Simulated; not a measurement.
Runs of the program on Sn. Symmetry: Fd-3m, No. 227, cubic system. The conventional cell has a = 6.467 Å, b = 6.467 Å, c = 6.467 Å, α = 90.00°, β = 90.00°, γ = 90.00°. Sn (site symmetry -43m) is surrounded by 4 Sn at 2.80 Å. This isn't the form of Sn at room conditions, which is tetragonal (white tin).

```csv
task,level,potentials or basis,spin,cell,k mesh,cutoff (eV),smearing,basis error allowed,mesh quality,gap on the mesh (eV),pressure (GPa)
single point,PBE,"all-electron LAPW, scalar-relativistic",off,as given,4 × 4 × 4,237,fermi-dirac 0.03 eV,0.002 eV/atom,coarse,none,4.5
relaxation of cell and atoms,PBE+D4,"all-electron LAPW, scalar-relativistic",off,relaxed,7 × 7 × 7,-,fermi-dirac 0.05 eV,0.001 eV/atom,not flagged,-,0.0
phonons,PBE,"all-electron LAPW, scalar-relativistic",off,as given,5 × 5 × 5,277,fermi-dirac 0.05 eV,0.001 eV/atom,coarse,none,-
band structure,PBE,"all-electron LAPW, relativistic spinors","SOC, no magnetisation",as given,5 × 5 × 5,257,fermi-dirac 0.05 eV,0.001 eV/atom,coarse,-,3.9
band structure,r2SCAN,"all-electron LAPW, scalar-relativistic",off,as given,7 × 7 × 7,257,fermi-dirac 0.05 eV,0.001 eV/atom,not flagged,-,(a)
single point,PBE,"all-electron LAPW, scalar-relativistic",off,as given,7 × 7 × 7,257,gaussian 0.015 eV,0.001 eV/atom,not flagged,none,3.8
```

Task: Estimate the missing entries.

Result: (a) 2.2.

Caveats: some runs use coarse meshes; the k mesh is thin for a metal, which can move the energy by tens of meV per atom (some runs); a metal's response needs a denser mesh (some runs); spin-orbit coupling is left out, which moves the levels of the heavy elements (some runs).

A k mesh can miss the band edges, and rows without SOC leave out spin-orbit coupling on Sn.

A gap of «none» marks a metal or a gap under the smearing width.

Wall-clock times: PBE single point (2 runs, 2 atoms), 16 to 28 s each; PBE phonon run, 40 s; r2SCAN band structure (2 atoms), 43 s; PBE+D4 cell relaxation (2 atoms), 57 s; PBE band structure with spin-orbit coupling (2 atoms), 2.2 min. They ran on one thread of Intel Xeon at 2.5 GHz (Skylake/Cascade Lake). Launch command: `dft run input.yaml --threads 1 --pin off --max-ram 3072MiB --backend cpu --events-out ev --progress --plain --runs-dir out`. This isn't a like-for-like benchmark. The hosts were shared, so the times are rough. The program was a development build.
